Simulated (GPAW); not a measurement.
Here is a GPAW 26.7.0 calculation.

File run.py:

```python
from ase import Atoms
from ase.filters import FrechetCellFilter
from ase.io import write
from ase.optimize import BFGS
from ase.units import GPa
from gpaw import GPAW, PW, setup_paths

setup_paths.insert(0, '.')

atoms = Atoms(['Ge', 'Ge', 'Ge', 'Ge', 'Ge', 'Ge', 'Ge', 'Ge'],
              cell=[[4.0031158814, 0.0, 0.0],
                    [-2.0015579407, 3.4668000476, 0.0],
                    [0.0, 0.0, 13.15670686]],
              scaled_positions=[[0.3333333333, 0.6666666667, 0.15594157],
                                [0.6666666667, 0.3333333333, 0.84405843],
                                [0.6666666667, 0.3333333333, 0.65594157],
                                [0.3333333333, 0.6666666667, 0.34405843],
                                [0.0, 0.0, 0.09314884],
                                [0.0, 0.0, 0.90685116],
                                [0.0, 0.0, 0.59314884],
                                [0.0, 0.0, 0.40685116]],
              pbc=True)

calc = GPAW(mode=PW(600),
            xc='PBEsol',
            kpts={'size': (5, 5, 2), 'gamma': True},
            occupations={'name': 'fermi-dirac', 'width': 0.05},
            nbands=32,
            convergence={'density': 1e-05, 'forces': 0.0001},
            maxiter=150,
            txt='gpaw.txt')
atoms.calc = calc
opt = BFGS(FrechetCellFilter(atoms, scalar_pressure=10 * GPa), trajectory='relax.traj', logfile='-')
done = opt.run(fmax=0.02, steps=60)
calc.write('gs.gpw')
write('result.traj', atoms)
print('Converged:', done)
print('Cell:', atoms.cell.cellpar().round(4))
print('Volume:', round(atoms.get_volume(), 4))
print(atoms.get_scaled_positions().round(5))
```

Potentials or basis: PAW data sets generated in the run's folder for this functional, pw.

Command:

```bash
$ gpaw-setup -f PBEsol Ge
$ OMP_NUM_THREADS=1 python run.py
```

Q: What does it give for the relaxed volume?

A: 20.50 Å³/atom.

Q: Estimate the band gap on the k mesh.

A: 0.21 eV, direct.

Q: Predict the space group after relaxing (to 0.05 Å).

A: P6_3/mmc (No. 194).

Final structure:
```
CELL_PARAMETERS angstrom
3.86850 0.00000 0.00000
-1.93425 3.35022 0.00000
0.00000 0.00000 12.65598
ATOMIC_POSITIONS crystal
Ge 0.33333 0.66667 0.15586
Ge 0.66667 0.33333 0.84414
Ge 0.66667 0.33333 0.65586
Ge 0.33333 0.66667 0.34414
Ge 0.00000 0.00000 0.09341
Ge 0.00000 0.00000 0.90659
Ge 0.00000 0.00000 0.59341
Ge 0.00000 0.00000 0.40659
```

Caveat: the real-space grid changes only in steps as the cell moves; an odd mesh through Γ misses points on the zone boundary, where band edges often lie. A hybrid or GW would open this gap; PBEsol tends to underestimate it.

The PBEsol cell relaxation behind this (8 atoms in its input) took 4 min (wall time) on one thread of Arm Neoverse V2. The host was shared with other jobs.
